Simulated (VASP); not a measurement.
ScGa3:

```
CELL_PARAMETERS angstrom
4.09500 0.00000 0.00000
0.00000 4.09500 0.00000
0.00000 0.00000 4.09500
ATOMIC_POSITIONS crystal
Sc 0.00000 0.00000 0.00000
Ga 0.00000 0.50000 0.50000
Ga 0.50000 0.00000 0.50000
Ga 0.50000 0.50000 0.00000
```

| Quantity | Value |
| --- | --- |
| Program | VASP 6.6.1 |
| Task | relaxation of cell and atoms |
| Functional | PBEsol |
| Potentials or basis | VASP PAW PBE potentials, release 64 (Sc_sv, Ga_d) |
| Cutoff | 520 eV |
| k mesh | 10 × 10 × 10 |
| Occupations | gaussian, width 0.3 eV |
| Spin | no spin polarisation |

At the start: pressure -2.5 GPa; volume 17.17 Å³/atom.

Problem. How do energy, volume and symmetry change on relaxing?

Solution. Over 5 steps the energy falls by 4.3 meV/atom and the volume is 16.63 Å³/atom (-3.1 %); space group Pm-3m (No. 221, to 0.05 Å).

Step by step:
```tsv
step	energy change (eV)	largest force (eV/Å)	pressure (GPa)	volume (Å³)
1	0.0000	0.0000	-2.49	68.67
2	-0.0164	0.0000	0.60	66.05
3	-0.0172	0.0000	-0.03	66.51
4	-0.0172	0.0000	0.06	66.47
5	-0.0172	0.0000	-0.02	66.52
```

Final structure:
```xyz
4
Lattice="4.0519 0.0000 0.0000 0.0000 4.0519 0.0000 0.0000 0.0000 4.0519" Properties=species:S:1:pos:R:3 pbc="T T T"
Sc    0.0000    0.0000    0.0000
Ga    4.0519    2.0260    2.0260
Ga    2.0260    0.0000    2.0260
Ga    2.0260    2.0260    0.0000
```

Caveat: the PAW data sets were made with another functional, which shifts forces and pressure a little.

Run time: the PBEsol cell relaxation behind this (4 atoms in its input) needed 2.5 min on one MPI rank of Intel Xeon Platinum 8559C (Emerald Rapids). Launch command: `mpirun -np 1 vasp_std > vasp.out`. The host was shared with other jobs.
